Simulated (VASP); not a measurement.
MgCd, 2 atoms in the cell. It takes space group Pm-3m (No. 221, cubic). The conventional cell has a = 3.473 Å, b = 3.473 Å, c = 3.473 Å, α = 90.00°, β = 90.00°, γ = 90.00°. Mg (site symmetry m-3m) is surrounded by 8 Cd at 3.01 Å. Around Cd (site symmetry m-3m) lie 8 Mg at 3.01 Å. The cell comes from a database or a generator and needn't be the stable form of this composition.

| Item | Value |
| --- | --- |
| Program | VASP 6.6.1 |
| Task | single point |
| Functional | LDA |
| Potentials or basis | VASP PAW LDA potentials, release 64 (Mg, Cd) |
| Cutoff | 520 eV |
| k mesh | 6 × 6 × 6 |
| Occupations | gaussian, width 0.1 eV |
| Spin | no spin polarisation |
| Dipole correction | no |
| Further INCAR settings | ALGO = Fast; EDIFF = 1e-07; NBANDS = 14 |

Potentials or basis: VASP PAW LDA potentials, release 64 (Mg, Cd).

The run is started by

```sh
$ cat potpaw_LDA.64/Mg/POTCAR potpaw_LDA.64/Cd/POTCAR > POTCAR
$ mpirun -np 1 vasp_std > vasp.out
```

Hardware: 1 thread of AMD EPYC 7R43 64-Core Processor (Zen 3) (shared host).

Task: How long does it take, and how much memory?

Result: Run time: 16 s on 1 thread of AMD EPYC 7R43 64-Core Processor (Zen 3) (shared host), peak memory 0.11 GiB. Counts: scf iterations 12, k points 20.
